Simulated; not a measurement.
ScS:

```xyz
2
Lattice="0.0000 2.5830 2.5830 2.5830 0.0000 2.5830 2.5830 2.5830 0.0000" Properties=species:S:1:pos:R:3 pbc="T T T"
Sc    2.5830    2.5830    2.5830
S     0.0000    0.0000    0.0000
```

- Program: an electronic-structure code
- Task: relaxation of cell and atoms
- Functional: BLYP
- Potentials or basis: all-electron LAPW, scalar-relativistic
- Basis error allowed: 0.001 eV/atom
- k mesh: 9 × 9 × 9
- Occupations: fermi-dirac, width 0.05 eV
- Spin: no spin polarisation

At the start: volume 17.23 Å³/atom.

Q: Where does the relaxation end?

A: Over 4 steps the energy falls by 34.2 meV/atom and the volume is 18.66 Å³/atom (+8.3 %); space group Fm-3m (No. 225, to 0.05 Å).

Step by step:
| step | energy change (eV) | largest force (eV/Å) | volume (Å³) |
| --- | --- | --- | --- |
| 1 | 0.0000 | 0.0000 | 34.47 |
| 2 | -0.0682 | 0.0000 | 37.45 |
| 3 | -0.0684 | 0.0000 | 37.32 |
| 4 | -0.0684 | 0.0000 | 37.32 |

Final structure:
```xyz
2
Lattice="0.0000 2.6524 2.6524 2.6524 0.0000 2.6524 2.6524 2.6524 0.0000" Properties=species:S:1:pos:R:3 pbc="T T T"
Sc    2.6524    2.6524    2.6524
S     0.0000    0.0000    0.0000
```

Run time: the BLYP cell relaxation behind this (2 atoms in its input) needed 16 s on one thread of Arm Neoverse V1, with a peak memory of 0.28 GiB. The command was `dft run input.yaml --threads 1 --pin off --max-ram 3072MiB --backend cpu --events-out ev --progress --plain --runs-dir out`. The host was shared with other jobs. The program was a development build.
